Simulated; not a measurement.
## LiHS with Se replacing S: gradients before and after relaxing the atoms

Start: a supercell of LiHS (space group Ama2) built from a structure deposited in the COD, with all atoms left at the host's positions.

```cif
data_Li8H8SeS7
_symmetry_space_group_name_H-M 'Cm'
_symmetry_Int_Tables_number 8
_cell_length_a 11.0296
_cell_length_b 12.3137
_cell_length_c 7.8727
_cell_angle_alpha 90.000
_cell_angle_beta 134.467
_cell_angle_gamma 90.000
loop_
_atom_site_label
_atom_site_type_symbol
_atom_site_symmetry_multiplicity
_atom_site_Wyckoff_symbol
_atom_site_fract_x
_atom_site_fract_y
_atom_site_fract_z
Li1 Li 4 b 0.1242 0.8750 0.0000
Li2 Li 4 b 0.1242 0.8750 0.5000
Li3 Li 4 b 0.6242 0.8750 0.5000
Li4 Li 4 b 0.1242 0.3750 0.0000
H9 H 4 b 0.3085 0.7500 0.4252
H10 H 4 b 0.3085 0.7500 0.9252
H13 H 2 a 0.8833 0.0000 0.5748
H14 H 2 a 0.3833 0.5000 0.0748
H15 H 2 a 0.3833 0.0000 0.0748
H16 H 2 a 0.3833 0.0000 0.5748
Se Se 2 a 0.8756 0.0000 0.7383
S18 S 2 a 0.8756 0.0000 0.2383
S19 S 2 a 0.3756 0.0000 0.2383
S20 S 2 a 0.8756 0.5000 0.7383
S21 S 4 b 0.1373 0.7500 0.2617
S22 S 4 b 0.1373 0.7500 0.7617
```

One atom of each set is listed; the run and its k-mesh use a cell of 24 atoms with edges of 8.27, 8.34, 8.34 Å.

The numbers come from a DFT calculation (PBE, plane waves and PAW, scalar-relativistic, 420 eV cutoff, Γ-centred 3×3×3 k-points, Fermi–Dirac smearing 0.01 eV).

The largest force at the start is 3.6 eV/Å. Relaxing the ions at fixed cell moves them by 0.114 Å at most (atom 13, H) and 0.059 Å rms. End positions:

Li1 (0.1342, 0.8722, 0.0097)
Li2 (0.1249, 0.8757, 0.5018)
Li3 (0.6125, 0.8722, 0.4883)
Li4 (0.1240, 0.3753, 0.0002)
H9 (0.3091, 0.7451, 0.4358)
H10 (0.3097, 0.7436, 0.9233)
H13 (0.8851, 0.0000, 0.5623)
H14 (0.3837, 0.5000, 0.0743)
H15 (0.3820, 0.0000, 0.0713)
H16 (0.3817, 0.0000, 0.5721)
Se (0.8744, 0.0000, 0.7393)
S18 (0.8754, 0.0000, 0.2382)
S19 (0.3747, 0.0000, 0.2360)
S20 (0.8757, 0.5000, 0.7381)
S21 (0.1373, 0.7504, 0.2625)
S22 (0.1381, 0.7498, 0.7626)

```
site  moved (Å)                  first shell before                   first shell after  V_zz before (10²¹ V/m²)  η before
 Li1      0.086  1 Se at 2.49 Å, 3 S at 2.49–2.51 Å  3 S at 2.46–2.48 Å, 1 Se at 2.58 Å                   -0.025      0.15
  H9      0.099                       1 S at 1.35 Å                       1 S at 1.35 Å                     2.24      0.02
 H13      0.114                      1 Se at 1.35 Å                      1 Se at 1.48 Å                     3.15      0.01
 H16      0.015                       1 S at 1.35 Å                       1 S at 1.35 Å                     2.24      0.02
  Se      0.020                       1 H at 1.35 Å                       1 H at 1.48 Å                     32.4      0.11
 S18      0.001                       1 H at 1.35 Å                       1 H at 1.36 Å                    17.56      0.12
 S19      0.013                       1 H at 1.35 Å                       1 H at 1.35 Å                    17.47      0.12
 S20      0.002                       1 H at 1.35 Å                       1 H at 1.35 Å                    17.45      0.13
 S21      0.009                       1 H at 1.35 Å                       1 H at 1.35 Å                    17.43      0.12
 S22      0.007                       1 H at 1.35 Å                       1 H at 1.35 Å                    17.43      0.12
```

Task: How do the gradients change?

Result: 

| site | V_zz after | η after | change of V_zz |
| --- | --- | --- | --- |
| Li1 | -0.028 | 0.92 | 0.00 |
| H9 | 2.17 | 0.02 | -0.07 |
| H13 | 1.71 | 0.02 | -1.44 |
| H16 | 2.17 | 0.02 | -0.07 |
| Se | 40.8 | 0.10 | +8.44 |
| S18 | 17.77 | 0.12 | +0.21 |
| S19 | 17.89 | 0.04 | +0.42 |
| S20 | 17.76 | 0.13 | +0.31 |
| S21 | 17.69 | 0.14 | +0.26 |
| S22 | 17.68 | 0.13 | +0.25 |

The largest change of V_zz is on Se, from 32.4 to 40.8. In per cent, |V_zz| changes by -46 to -3 on H, +26 on Se, +1 to +2 on S (all sites that start above 0.5). The table leaves out 6 of the 16 sites, with |V_zz| up to 2.27; their tensors move by 0.23 at most along any direction. The statements above cover all sites. The bond to hydrogen gets longer (H–Se from 1.35 to 1.48 Å), and the gradient at hydrogen falls steeply with it.

The defect repeats with the cell of 24 atoms, so it feels its images: sites between two images don't show the values beside a lone defect, and zeros or small values of η there can come from the images' arrangement. H, Li and S carry a gradient in the pure host already, so the values there aren't the defect's effect alone.
Before: The neighbours have not yet relaxed around the defect (largest force 3.6 eV/Å), so the values at and beside it are those of a strained start, not of the defect in a real crystal.
After: The relaxation keeps the site symmetry m of the start, so the impurity can move only within its mirror plane; a start off the site could end lower.

Of two timed runs behind this (inputs of 24 atoms), the shorter took 33 s of wall time and the longer 1.9 min, on one thread of Intel Xeon Platinum 8488C (Sapphire Rapids). Launch command: `dft run input.yaml --threads 1 --pin off --max-ram 2560MiB --backend cpu --events-out ev --progress --plain --runs-dir out`. The machines were shared, and the program was a development build.
